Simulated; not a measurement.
**HfS2 (P-3m1): projected density of states, by script**

Aim: a projected density of states, for HfS2 (P-3m1), run from a script.

All numbers are computed with the Python package of the program. Level of theory: DFT LDA, plane waves, PAW.

**The experiment to reproduce.**

HfS₂, 1T phase (P-3m1): measured values for comparison with calculation

The lattice constants are a = 3.63 Å and c = 5.86 Å for the bulk crystal, quoted from earlier experiment [1, 2]. They suit a check of the relaxed one-layer cell, where c mainly tests the treatment of interlayer dispersion forces.

For the fundamental gap, which is indirect, the quoted experimental values are 1.96, 1.87 and 1.80 eV [1, 2]. This spread of 0.16 eV limits how finely a computed gap can be judged.

The absorption edge of bulk-like flakes moves by −5.13 meV/kbar under hydrostatic pressure at room temperature [1, 2]. The edge was found by extrapolating the squared absorption to zero, and the slope comes from a linear fit. With the help of calculations, the edge is attributed to the direct transition at Γ [1, 2]. The coefficient should therefore be set beside the computed shift of that transition, not that of the indirect gap.

Raman scattering on bulk crystals grown by vapour transport gives linear pressure coefficients of 2.14 cm⁻¹/GPa for the Eg mode, below the first pressure-driven transition, and 4.36 cm⁻¹/GPa for A1g, both at room temperature [3]. Calculated slopes are best taken from 1T cells relaxed at each pressure.

A refractive index of about 2.5 across the measured visible range was derived from the reflectance of a thick flake [4]. It is a single rough value for the whole range, and the reflectance of about 5.6% quoted with it does not match such an index, so it should not be used to judge a calculation.

Sources

[1] "Stress-Tuned Optical Transitions in Layered 1T-MX2 (M= Hf, Zr, Sn; X= S, Se) Crystals" (2022, arXiv:2210.12074)
[2] "Stress-Tuned Optical Transitions in Layered 1T-MX2 (M=Hf, Zr, Sn; X=S, Se) Crystals" (2022, doi:10.3390/nano12193433)
[3] "Pressure-driven phase transitions in bulk HfS$_2$" (2021, arXiv:2110.10991)
[4] "Strain-engineered inverse charge-funnelling in layered semiconductors" (2018, arXiv:1801.09434)

Compared below:

From “Stress-Tuned Optical Transitions in Layered 1T-MX2 (M= Hf, Zr, Sn; X= S, Se) Crystals”, 2022, arxiv:2210.12074, for a bulk crystal of HfS2: band gap 1.96 eV (indirect).

The runs below are set against these values where they give the same quantity.

## 1. Starting point

Symmetry: P-3m1, No. 164, trigonal system. Conventional cell: a = 3.640 Å, b = 3.640 Å, c = 6.056 Å, α = 90.00°, β = 90.00°, γ = 120.00°. Around Hf (site symmetry -3m) lie 6 S at 2.54 Å. Around S (site symmetry 3m) lie 3 Hf at 2.54 Å.

The script holds or builds the structure itself.

## 2. The code

Contents of hfs2_pdos.py:

```python
"""Projected density of states of HfS2."""

import dft as az
from ase import Atoms
import matplotlib.pyplot as plt
import numpy as np

atoms = Atoms(
    ["Hf", "S", "S"],
    scaled_positions=[
        [0.0, 0.0, 0.0],
        [2 / 3, 1 / 3, 0.763952],
        [1 / 3, 2 / 3, 0.236048],
    ],
    cell=[
        [3.639664, 0.0, 0.0],
        [-1.819832, 3.152042, 0.0],
        [0.0, 0.0, 6.055562],
    ],
    pbc=True,
)
structure = az.Crystal.from_ase(atoms)

model = (
    structure.calculation()
    .kpoints(12, 12, 4)  # sampling of the Brillouin zone
    .functional("LDA")
    .occupations("fixed")  # no smearing
    .scf(extra_bands=12)
    .density_of_states(projected=True, energy_step=0.05)
)
def show(event):
    row = event["data"]
    if event["event"] == "scf_iter" and row.get("harris_foulkes_ev") is not None:
        print(f"  iteration {row['iter']:3d}  Harris-Foulkes {row['harris_foulkes_ev']:.5f} eV  residual {row['dr2_ev']:.2e}")


outcome = model.session().plan().execute(on_event=show)
r = outcome.report

dos = outcome.density_of_states()
energy = np.asarray(dos.energies_ev) - dos.fermi_ev
curves = {}
for site in outcome.projected_density_of_states().sites:
    for shell in site.shells:
        weight = sum(np.sum(curve.g_bin_mean_per_ev, axis=0) for curve in shell.curves)
        name = f"{site.species} {shell.label}"
        curves[name] = curves.get(name, 0) + weight

window = (energy > -10) & (energy < 6)
fig, ax = plt.subplots(figsize=(5.5, 3.5))
for name, g in curves.items():
    if g[window].max() > 0.05:
        ax.plot(energy[window], g[window], label=name, lw=1)
        print(f"{name:8s} peak {g[window].max():7.3f} states/eV at {energy[window][g[window].argmax()]:6.2f} eV")
ax.set(xlabel="E - E_F (eV)", ylabel="states/eV")
ax.legend(fontsize=7)
fig.tight_layout()
fig.savefig("pdos.png", dpi=100)
```

## 3. What the engine is handed

The package turns the script's settings into the engine's input:

```yaml
crystal:
  lattice:
    - [3.639664, 0.0, 0.0]
    - [-1.819832, 3.152042, 0.0]
    - [0.0, 0.0, 6.055562]
  atoms:
    - { symbol: Hf, position: [0.0, 0.0, 0.0] }
    - { symbol: S, position: [0.6666666666666666, 0.3333333333333333, 0.763952] }
    - { symbol: S, position: [0.33333333333333337, 0.6666666666666666, 0.23604800000000004] }
kpoints:
  mp_grid:
    grid: [12, 12, 4]
hamiltonian:
  xc: lda
scf:
  n_extra_bands: 12
  occupations:
    method: fixed
output:
  dos:
    de: 0.05
    projected: true
```

## 4. Launch

Started as:

```sh
python hfs2_pdos.py
```

Output:

```text
DeckWarning: basis.ecutwfc = 420 eV, auto-derived from the records' recommended cutoffs: set by Hf (normal level)
  iteration   1  Harris-Foulkes -17220.63047 eV  residual 6.51e-02
  iteration   2  Harris-Foulkes -17220.61709 eV  residual 3.34e-03
  iteration   3  Harris-Foulkes -17220.61609 eV  residual 1.22e-03
  iteration   4  Harris-Foulkes -17220.61582 eV  residual 2.05e-04
  iteration   5  Harris-Foulkes -17220.61578 eV  residual 1.17e-05
  iteration   6  Harris-Foulkes -17220.61579 eV  residual 9.36e-07
  iteration   7  Harris-Foulkes -17220.61579 eV  residual 3.47e-08
Hf 6S    peak   0.708 states/eV at   3.91 eV
Hf 5D    peak   8.046 states/eV at   3.91 eV
S 3S     peak   0.174 states/eV at   4.96 eV
S 3P     peak   5.559 states/eV at  -2.54 eV
```

(Warnings from the package without file and line.)

Wall time 9.8 s (1 thread of Intel Xeon Platinum 8259CL at 2.50GHz (Skylake/Cascade Lake), shared host); peak memory 0.5 GiB.

## 5. What the engine kept of the run

From the engine's report, whether the script printed it or not:

| item | value |
| --- | --- |
| SCF cycles in all | 7 |
| k-points solved | 69 |
| plane waves | 1317 |
| bands | 31 |
| valence electrons | 38 |
| free energy (eV) | -17220.61579 |
| Fermi level (eV) | 8.185 |
| lowest empty less highest filled level on the mesh, by band count (eV) | 1.029 |

## 6. The density of states that the run wrote

From dos.tsv among the run's results, states per cell in windows of 2 eV from the Fermi level (on a coarse mesh the curve is spiky, and it ends where the bands solved end):

| from | to | states |
| --- | --- | --- |
| -10 | -8 | 0.00 |
| -8 | -6 | 0.00 |
| -6 | -4 | 1.29 |
| -4 | -2 | 6.53 |
| -2 | 0 | 4.18 |
| 0 | 2 | 1.33 |
| 2 | 4 | 4.65 |
| 4 | 6 | 2.91 |
| 6 | 8 | 4.47 |

## 7. What came out

| quantity | value |
| --- | --- |
| free energy | -17220.6158 eV (-5740.2053 eV/atom) |
| gap on the mesh | 1.03 eV |

**Reading.** On the mesh the gap is 1.03 eV; the true edges may lie between its points. A measured gap of HfS2 is 1.96 eV (indirect; quoted in “Stress-Tuned Optical Transitions in Layered 1T-MX2 (M= Hf, Zr, Sn; X= S, Se) Crystals”, 2022, arxiv:2210.12074); the calculated 1.03 eV misses it by -47.5 %. Semilocal functionals underestimate gaps, which is the main cause of such a shortfall; excitons and temperature, left out, lower measured gaps and so can't explain it. Notes:
- Spin is left out of this run.
- Peaks are the largest values inside the energy window taken; deeper bands lie outside it.
- The crystal has a gap of about 1.03 eV on the mesh; bins of finite width blur the band edges.
- Spin-orbit coupling, which matters for elements this heavy, is left out.
- The structure comes from a database of computed cells and needn't be a stable or known phase.
- Curves are summed over the cell's atoms. Only shells that the potentials hold have channels, so projections don't add up to the total, least of all where a shell is missing (p of most metals); heights and places of peaks move with the mesh.
- The density of states is complete only as far up as bands were computed.
